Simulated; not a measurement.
The system is TiAs.

```
As Ti
1.0
     3.65000    0.00000    0.00000
    -1.82500    3.16099    0.00000
     0.00000    0.00000   12.30000
As Ti
4 4
Direct
  0.66667 0.33333 0.25000
  0.33333 0.66667 0.75000
  0.00000 0.00000 0.50000
  0.00000 0.00000 0.00000
  0.66667 0.33333 0.87500
  0.33333 0.66667 0.37500
  0.66667 0.33333 0.62500
  0.33333 0.66667 0.12500
```

```yaml
Program: an electronic-structure code
Task: relaxation of cell and atoms
Functional: PBEsol
Dispersion: D3(BJ)-ATM
Potentials_or_basis: built-in PAW
Cutoff: "420 eV (not typed: the program's choice for these potentials)"
k_mesh: 8 × 8 × 3
Occupations: fermi-dirac, width 0.05 eV
Spin: no spin polarisation
```

At the start: volume 17.74 Å³/atom.

Q: Where does the relaxation end?

A: It ends after 5 steps and the volume is 16.22 Å³/atom (-8.6 %); space group P6_3/mmc (No. 194, to 0.05 Å).

Step by step:
```tsv
step	energy change (eV)	largest force (eV/Å)	volume (Å³)
1	0.0000	0.8939	141.91
2	-0.5638	0.0537	125.49
3	-0.6260	0.0175	130.71
4	-0.6293	0.0017	129.72
5	-0.6277	0.0018	129.72
```

Final structure:
```
As Ti
1.0
     3.55261    0.00000    0.00000
    -1.77630    3.07665    0.00000
     0.00000    0.00000   11.86841
As Ti
4 4
Direct
  0.66667 0.33333 0.25000
  0.33333 0.66667 0.75000
  0.00000 0.00000 0.50000
  0.00000 0.00000 0.00000
  0.66667 0.33333 0.88297
  0.33333 0.66667 0.38297
  0.66667 0.33333 0.61703
  0.33333 0.66667 0.11703
```

Caveat: the plane-wave basis is chosen anew once the cell has moved, so the energies of steps on either side of that aren't comparable; pairwise dispersion overbinds metals, which lowers pressure and volume; the PAW data sets come from PBE, with cores solved anew for the run's functional, which leaves a small shift of forces and pressure.

Run time: the run behind this (8 atoms in its input) took 16 s on 4 threads of Arm Neoverse V2, with a peak memory of 0.64 GiB. Launch command: `dft run input.yaml --threads 4 --pin off --max-ram 11264MiB --backend cpu --events-out ev --progress --plain --runs-dir out`. The host was shared, and the program was a development build.
